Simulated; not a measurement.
# TePt (P6_3/mmc): settings compared, part 2 of 2

The steps go on from the part before.

**4. Band structure, PBEsol+U**

The input, input.yaml:

```yaml
crystal:
  lattice:
    - [4.2628798384, 0.0, 0.0]
    - [-2.1314399192, 3.6917622333, 0.0]
    - [0.0, 0.0, 5.661771]
  atoms:
    - { symbol: Pt, position: [0.0, 0.0, 0.0] }
    - { symbol: Pt, position: [0.0, 0.0, 0.5] }
    - { symbol: Te, position: [0.3333333333, 0.6666666667, 0.25] }
    - { symbol: Te, position: [0.6666666667, 0.3333333333, 0.75] }
hamiltonian:
  xc: pbesol
  pseudopotentials: { kind: paw }
  hubbard: { sites: [{ species: Pt, l: d, u_eff: 2.0 }] }
kpoints:
  mp_grid: { grid: [7, 7, 5] }
  band_path:
    path:
      - [[0.0, 0.0, 0.0], [0.5, 0.0, 0.0], [0.3333333333, 0.3333333333, 0.0], [0.0, 0.0, 0.0], [0.0, 0.0, 0.5], [0.5, 0.0, 0.5], [0.3333333333, 0.3333333333, 0.5], [0.0, 0.0, 0.5]]
      - [[0.5, 0.0, 0.5], [0.5, 0.0, 0.0]]
      - [[0.3333333333, 0.3333333333, 0.0], [0.3333333333, 0.3333333333, 0.5]]
    npoints: 14
scf:
  occupations: { method: fermi_dirac, width: 0.05 }
  n_extra_bands: 10
output:
  forces: true
  stress: true
  eigenvalues: true
  fatbands: false
```

Potentials or basis: built-in PAW.

Launch:

```
$ dft run input.yaml --threads 2 --pin off --max-ram 5632MiB --backend cpu --events-out ev --progress --plain --runs-dir out
```

The program printed:

```text
Warning: RAYON_NUM_THREADS=2 ignored (pool sized by the plan → 2); use --threads N
Pt: projections on atomic orbitals take those of the free atom [Kr 4d10 4f14] 5s2 5p6 5d9 6s1, of charge +0.00 (hamiltonian.pseudopotentials.projection_atoms); the dataset's partial waves leave at most 9.1e-5 of an orbital's norm unspanned inside its sphere
Te: projections on atomic orbitals take those of the free atom [Kr] 4d10 5s2 5p4, of charge +0.00 (hamiltonian.pseudopotentials.projection_atoms); the dataset's partial waves leave at most 7.8e-6 of an orbital's norm unspanned inside its sphere
scf.n_extra_bands = 10 over 34 filled bands (N_el = 68.0): the run solves 44 bands
Engine: dft, x86_64-unknown-linux-gnu
Pseudopotentials: kind: paw
Pseudopotential: Pt, paw, valence charge 18, recommended cutoff 420 eV (normal), Pt.paw
Pseudopotential: Te, paw, valence charge 16, recommended cutoff 420 eV (normal), Te.paw
Functional definition: PBEsol
  exchange = pbesol_x
  correlation = pbesol_c
Crystal: 4 atoms, lattice volume = 89.102 Å³
Basis set: ecut = 420 eV, 1741 PW (Γ), exchange–correlation on 60×60×80 points (8 copies of the dense FFT grid, shifted against one another)
Bands: 44, of which v1, the nominal top of the filled ones, is band 34 counted from 1 (33 counted from 0)
Symmetry: 24 space group operations
Space group: P63/mmc (ITA 194), of the structure as read, at distance tolerance 4.5e-5 Å
k-points: 24 of 245
Non-local potential: Pt, projectors of the file, l = 0: 3, l = 1: 2, l = 2: 2, l = 3: 1
Non-local potential: Te, projectors of the file, l = 0: 2, l = 1: 2, l = 2: 2, l = 3: 2
PAW form: soft (Blöchl's): semilocal exchange-correlation on the pseudo side does not see the compensation charge
PAW frozen core: Pt, regenerated for the run's functional, and the local potential with it (the file was generated under x = pbe(κ = 0.804, μ = 0.2195149727645171), c = pbe(β = 0.06672455060314922))
PAW frozen core: Te, regenerated for the run's functional, and the local potential with it (the file was generated under x = pbe(κ = 0.804, μ = 0.2195149727645171), c = pbe(β = 0.06672455060314922))
PAW one-centre angular grid: Pt, 590 points (default); XC on 64 Gauss nodes
[... 20 lines left out ...]
Internal energy: -38569.882692 eV  (E = F + TS)
E sigma→0 (E₀):  -38569.893383 eV
Entropy (-TS):   -0.021383 eV (-5.346 meV/atom)
Fermi energy:    14.954848 eV
--- Per-component energies (eV) ---
  E_band       = -905.702237
  E_kinetic    = 1642.438612
  E_local      = -6105.230899  (includes V_loc(G=0)·N_el)
  E_nonlocal   = -207.054194
  E_hartree    = 2969.100406
  E_xc         = -767.720353
  E_vxc        = -813.551979  (∫ρ·V_xc dr)
  E_hubbard    = 1.466477  (on-site DFT+U / exact-exchange correction)
  E_vhub       = -15.405854  (the Hubbard potential's part of the band-sum identity)
  E_paw        = -27804.070633  (= ΣΔE_a)
  E_vpaw       = -1345.097441  (= ΣTr[D̂ρ^β])
  E_aug_tail   = 0.000018  (compensation charges beyond the density's cutoff)
  E_ewald      = -8300.135720
  E_core_change = 1.323593  (= ΣΔE_core)
  E_smearing   = -0.021383  (= −TS)
  E_closure    = 0.000000  (closes the sum)
  Σ components = -38569.904075   (vs F -38569.904075, Δ=0.00e0)
--- Forces (eV/Å), atoms counted from 1 ---
  atom   1  Pt    -0.00000000    -0.00000000     0.00000000
  atom   2  Pt     0.00000000    -0.00000000     0.00000000
  atom   3  Te     0.00000000     0.00000000     0.00000000
  atom   4  Te     0.00000000     0.00000000     0.00000000
  max |Σ_I F_I| component: 5.26e-31 eV/Å
--- Stress (GPa, compression-positive) ---
       -4.633029       0.000000       0.000000
       -0.000000      -4.633029       0.000000
        0.000000       0.000000      -5.665523
  P = ⅓ Tr σ = -4.9772 GPa (-49.772 kbar)
--- Band table (eV; the first three rows and the last of 24) ---
  k-point 0: bands = ["-82.8456", "-82.8375", "-37.2037", "-37.0846", "-37.0846", "-37.0652", "-37.0652", "-36.9987", "-22.7213", "-22.7213", "-22.7189", "-22.7189", "-22.6924", "-22.6924", "-22.6815", "-22.6815", "-22.6781", "-22.6776", "1.3161", "3.7849", "8.0226", "8.9448", "8.9448", "9.3873", "10.5138", "10.5138", "11.3402", "11.3402", "12.6861", "12.6861", "13.5138", "13.5138", "15.1906", "15.2074", "16.4697", "16.9036", "17.0463", "17.0463", "19.7553", "19.7553", "22.5754", "22.5754", "22.9232", "23.4922"]
  k-point 1: bands = ["-82.8446", "-82.8380", "-37.1848", "-37.0827", "-37.0827", "-37.0671", "-37.0671", "-37.0189", "-22.7211", "-22.7211", "-22.7192", "-22.7192", "-22.6913", "-22.6913", "-22.6825", "-22.6825", "-22.6780", "-22.6776", "1.4759", "3.3942", "8.5856", "9.0990", "9.0990", "9.6564", "10.6425", "10.6425", "10.9710", "10.9710", "12.1633", "12.1633", "14.0051", "14.2031", "14.2874", "14.2874", "16.8654", "16.8654", "17.5294", "17.6826", "19.9371", "19.9371", "21.4506", "22.0182", "22.0182", "23.2053"]
  k-point 2: bands = ["-82.8421", "-82.8396", "-37.1346", "-37.0780", "-37.0780", "-37.0720", "-37.0720", "-37.0711", "-22.7206", "-22.7206", "-22.7199", "-22.7199", "-22.6885", "-22.6885", "-22.6852", "-22.6852", "-22.6779", "-22.6778", "1.9365", "2.6325", "9.5455", "9.5455", "9.7530", "10.2191", "10.2252", "10.2252", "11.0075", "11.0075", "11.5435", "11.5435", "12.6155", "12.8039", "15.3831", "15.3831", "16.3017", "16.3017", "18.6476", "18.7530", "20.4111", "20.4111", "20.5326", "21.1204", "21.1204", "21.2924"]
  k-point 23: bands = ["-82.8422", "-82.8395", "-37.1345", "-37.0791", "-37.0788", "-37.0731", "-37.0728", "-37.0711", "-22.7198", "-22.7195", "-22.7192", "-22.7184", "-22.6891", "-22.6878", "-22.6874", "-22.6851", "-22.6761", "-22.6760", "2.9617", "3.0302", "8.4581", "8.8713", "9.1639", "9.6881", "10.2044", "10.4968", "11.0333", "11.4628", "11.5046", "11.7852", "12.2800", "12.4681", "12.8507", "13.2306", "16.4137", "17.1247", "18.6587", "18.9678", "20.2442", "20.9282", "22.5542", "22.7350", "23.5079", "23.9730"]
Occupation matrices written to <dir>
```

bands.tsv:

```text
# k_distance	band_0	band_1	band_2	band_3	band_4	band_5	band_6	band_7	band_8	band_9	band_10	band_11	band_12	band_13	band_14	band_15	band_16	band_17	band_18	band_19	band_20	band_21	band_22	band_23	band_24	band_25	band_26	band_27	band_28	band_29	band_30	band_31	band_32	band_33	band_34	band_35	band_36	band_37	band_38	band_39	band_40	band_41	band_42	band_43
[... 149 lines left out ...]
6.314441	-97.795612	-97.795612	-52.057801	-52.057801	-52.030996	-52.030996	-52.030673	-52.030673	-37.674225	-37.674225	-37.673712	-37.673712	-37.642561	-37.642561	-37.642030	-37.642030	-37.630751	-37.630751	-11.927912	-11.927912	-6.023767	-6.023767	-5.798718	-5.798718	-4.715320	-4.715320	-3.595885	-3.595885	-3.523737	-3.523737	-2.424914	-2.424914	-2.163139	-2.163139	2.314277	2.314277	4.103614	4.103614	5.091515	5.091515	8.092419	8.092419	8.279385	8.279385
```

occupation_matrices:

```text
# The occupation matrices of the corrected shells as a run of the program 0.0.0 ended. An entry of
# hamiltonian.hubbard.sites starts from them by `starting_ns: <path of this file>`, where that key's refused
# combinations let it.
# Free energy -38569.904075 eV.
[... 27 lines left out ...]
  site1_d:
    matrix:
      - [0.9215405887198724, -3.953691349865992e-20, -2.1381740766639975e-18, -9.288720659744765e-17, -1.2802373007796194e-20]
      - [-3.953691349865992e-20, 0.9134266930118707, -2.9431776660825507e-20, 8.40434157977227e-21, 0.059440377438286694]
      - [-2.3550145111610984e-18, -1.1361740452733854e-20, 0.9134266930118706, 0.05944037743828668, 2.138649588816678e-20]
      - [-9.288720659744765e-17, 1.7439359683818132e-20, 0.05944037743828668, 0.9181557763245008, -6.621390316543126e-20]
      - [5.947777182457075e-20, 0.059440377438286694, 3.3164596800750365e-21, -1.0235397558161488e-19, 0.9181557763245011]
```

It took 5.3 s on 2 threads of Intel Xeon 6975P-C (Granite Rapids), shared host; peak memory 0.7 GiB.

Results:

* Free energy: -38569.9041 eV
* Pressure: -5.0 GPa
* Band gap on the k mesh: none (metal or under the smearing width)

Stress tensor (GPa, compression positive):
```
-4.63  0.00  0.00
 0.00 -4.63  0.00
 0.00  0.00 -5.67
```

Levels at the corners of the path, in eV from the Fermi level:
| point | band 31 | band 32 | band 33 | band 34 | band 35 | band 36 | band 37 | band 38 |
| --- | --- | --- | --- | --- | --- | --- | --- | --- |
| Γ | -1.44 | -1.44 | 0.24 | 0.25 | 1.51 | 1.95 | 2.09 | 2.09 |
| M | -2.69 | -2.48 | -2.28 | -1.74 | 1.17 | 2.40 | 3.60 | 3.75 |
| K | -2.40 | -2.40 | -1.11 | -1.11 | -0.47 | -0.47 | 2.49 | 4.63 |
| Γ | -1.44 | -1.44 | 0.24 | 0.25 | 1.51 | 1.95 | 2.09 | 2.09 |
| A | -2.52 | -2.52 | 0.92 | 0.92 | 0.92 | 0.92 | 3.97 | 3.97 |
| L | -3.19 | -3.19 | -0.43 | -0.43 | 0.36 | 0.36 | 2.60 | 2.60 |
| H | -2.42 | -2.42 | -2.16 | -2.16 | 2.31 | 2.31 | 4.10 | 4.10 |
| A | -2.52 | -2.52 | 0.92 | 0.92 | 0.92 | 0.92 | 3.97 | 3.97 |
| L | -3.19 | -3.19 | -0.43 | -0.43 | 0.36 | 0.36 | 2.60 | 2.60 |
| M | -2.69 | -2.48 | -2.28 | -1.74 | 1.17 | 2.40 | 3.60 | 3.75 |
| K | -2.40 | -2.40 | -1.11 | -1.11 | -0.47 | -0.47 | 2.49 | 4.63 |
| H | -2.42 | -2.42 | -2.16 | -2.16 | 2.31 | 2.31 | 4.10 | 4.10 |

Eigenvalues of the final occupation matrices:
| site | spin | trace | eigenvalues |
| --- | --- | --- | --- |
| site 1 | 1 | 4.58 | 0.86 0.86 0.92 0.98 0.98 |
| site 2 | 1 | 4.58 | 0.86 0.86 0.92 0.98 0.98 |

Caveat: spin-orbit coupling is left out, which moves the levels of the heavy elements; U without spin polarisation on a metal has little footing; the PAW data sets come from PBE, with cores solved anew for the run's functional, which leaves a small shift of forces and pressure; the U is typed as a test and isn't derived for this compound.

**5. Band structure, PBEsol+U**

input.yaml: that of step 4 with these lines changed.

```diff
@@ -13,3 +13,3 @@
   pseudopotentials: { kind: paw }
-  hubbard: { sites: [{ species: Pt, l: d, u_eff: 2.0 }] }
+  hubbard: { sites: [{ species: Pt, l: d, u_eff: 3.0 }] }
 kpoints:
@@ -30 +30,5 @@
   fatbands: false
+  write_density: true
+  write_potential: true
+  elf: true
+  volumetric_format: npy
```

Launch:

```
$ dft run input.yaml --threads 2 --pin off --max-ram 5632MiB --backend cpu --events-out ev --progress --plain --runs-dir out
```

Wall time 5.8 s (2 threads of Intel Xeon 6975P-C (Granite Rapids), shared host); peak memory 0.72 GiB.

It converged, with:

- Free energy: -38569.1883 eV
- Pressure: -4.9 GPa
- Band gap on the k mesh: none (metal or under the smearing width)

Stress tensor (GPa, compression positive):
```
-4.81  0.00  0.00
 0.00 -4.81  0.00
 0.00  0.00 -5.09
```

Levels at the corners of the path, in eV from the Fermi level:
```csv
point,band 31,band 32,band 33,band 34,band 35,band 36,band 37,band 38
Γ,-1.37,-1.37,0.12,0.30,1.61,2.04,2.09,2.09
M,-2.84,-2.69,-2.48,-1.81,1.15,2.42,3.71,3.84
K,-2.62,-2.62,-1.13,-1.13,-0.49,-0.49,2.57,4.71
Γ,-1.37,-1.37,0.12,0.30,1.61,2.04,2.09,2.09
A,-2.51,-2.51,0.93,0.93,0.93,0.93,4.06,4.06
L,-3.39,-3.39,-0.43,-0.43,0.37,0.37,2.69,2.69
H,-2.53,-2.53,-2.30,-2.30,2.33,2.33,4.20,4.20
A,-2.51,-2.51,0.93,0.93,0.93,0.93,4.06,4.06
L,-3.39,-3.39,-0.43,-0.43,0.37,0.37,2.69,2.69
M,-2.84,-2.69,-2.48,-1.81,1.15,2.42,3.71,3.84
K,-2.62,-2.62,-1.13,-1.13,-0.49,-0.49,2.57,4.71
H,-2.53,-2.53,-2.30,-2.30,2.33,2.33,4.20,4.20
```

Eigenvalues of the final occupation matrices:
```tsv
site	spin	trace	eigenvalues
site 1	1	4.61	0.86 0.86 0.93 0.98 0.98
site 2	1	4.61	0.86 0.86 0.93 0.98 0.98
```

Caveat: spin-orbit coupling is left out, which moves the levels of the heavy elements; U without spin polarisation on a metal has little footing; the PAW data sets come from PBE, with cores solved anew for the run's functional, which leaves a small shift of forces and pressure; the U is typed as a test and isn't derived for this compound.

**6. Band structure, PBEsol+U**

input.yaml: that of step 5 with these lines changed.

```diff
@@ -13,3 +13,3 @@
   pseudopotentials: { kind: paw }
-  hubbard: { sites: [{ species: Pt, l: d, u_eff: 3.0 }] }
+  hubbard: { sites: [{ species: Pt, l: d, u_eff: 4.0 }] }
 kpoints:
@@ -29,3 +29,3 @@
   eigenvalues: true
-  fatbands: false
+  fatbands: true
   write_density: true
```

Potentials or basis: built-in PAW.

Launch:

```
$ dft run input.yaml --threads 2 --pin off --max-ram 5632MiB --backend cpu --events-out ev --progress --plain --runs-dir out
```

It took 7.3 s on 2 threads of Intel Xeon 6975P-C (Granite Rapids), shared host; peak memory 0.73 GiB.

It converged, with:

* Free energy: -38568.5063 eV
* Pressure: -4.8 GPa
* Band gap on the k mesh: none (metal or under the smearing width)

Stress tensor (GPa, compression positive):
```
-4.86  0.00  0.00
 0.00 -4.86  0.00
 0.00  0.00 -4.65
```

Levels at the corners of the path, in eV from the Fermi level:
```
point  band 30  band 31  band 32  band 33  band 34  band 35  band 36  band 37  band 38  band 39
    Γ    -2.66    -1.31    -1.31    -0.02     0.34     1.70     2.09     2.09     2.13     4.98
    M    -3.49    -3.02    -2.90    -2.68    -1.89     1.12     2.43     3.81     3.93     4.23
    K    -2.84    -2.84    -2.79    -1.16    -1.16    -0.51    -0.51     2.63     4.80     7.31
    Γ    -2.66    -1.31    -1.31    -0.02     0.34     1.70     2.09     2.09     2.13     4.98
    A    -4.21    -2.50    -2.50     0.94     0.94     0.94     0.94     4.15     4.15     5.86
    L    -3.77    -3.59    -3.59    -0.44    -0.44     0.37     0.37     2.77     2.77     7.16
    H    -4.02    -2.66    -2.66    -2.43    -2.43     2.34     2.34     4.29     4.29     5.25
    A    -4.21    -2.50    -2.50     0.94     0.94     0.94     0.94     4.15     4.15     5.86
    L    -3.77    -3.59    -3.59    -0.44    -0.44     0.37     0.37     2.77     2.77     7.16
    M    -3.49    -3.02    -2.90    -2.68    -1.89     1.12     2.43     3.81     3.93     4.23
    K    -2.84    -2.84    -2.79    -1.16    -1.16    -0.51    -0.51     2.63     4.80     7.31
    H    -4.02    -2.66    -2.66    -2.43    -2.43     2.34     2.34     4.29     4.29     5.25
```

Eigenvalues of the final occupation matrices:
```
  site  spin  trace               eigenvalues
site 1     1   4.63  0.87 0.87 0.94 0.98 0.98
site 2     1   4.63  0.87 0.87 0.94 0.98 0.98
```

Caveat: spin-orbit coupling is left out, which moves the levels of the heavy elements; U without spin polarisation on a metal has little footing; the PAW data sets come from PBE, with cores solved anew for the run's functional, which leaves a small shift of forces and pressure; the U is typed as a test and isn't derived for this compound.

**7. Summary**

```tsv
level	U	hubbard projectors	double counting	gap on the mesh (eV)	pressure (GPa)
PBEsol	-	-	-	none	-4.9
PBEsol+U	Pt d U = 1 eV	ortho-atomic (the default)	fll (the default)	none	-5.0
PBEsol+U	Pt d U = 2 eV	ortho-atomic (the default)	fll (the default)	none	-5.0
PBEsol+U	Pt d U = 3 eV	ortho-atomic (the default)	fll (the default)	none	-4.9
PBEsol+U	Pt d U = 4 eV	ortho-atomic (the default)	fll (the default)	none	-4.8
```

Alike in all rows: task band structure; potentials or basis built-in PAW; no spin polarisation; cell as given; k mesh 7 × 7 × 5; cutoff (eV) 420; smearing fermi-dirac 0.05 eV.

Every run on the cell as given and a fine mesh finds a metal.

Caveats: spin-orbit coupling is left out, which moves the levels of the heavy elements; the PAW data sets come from PBE, with cores solved anew for the run's functional, which leaves a small shift of forces and pressure; U without spin polarisation on a metal has little footing (some runs); the U is typed as a test and isn't derived for this compound (some runs).

Total energies depend on the potentials used, so only differences within one code and one set of settings carry meaning.
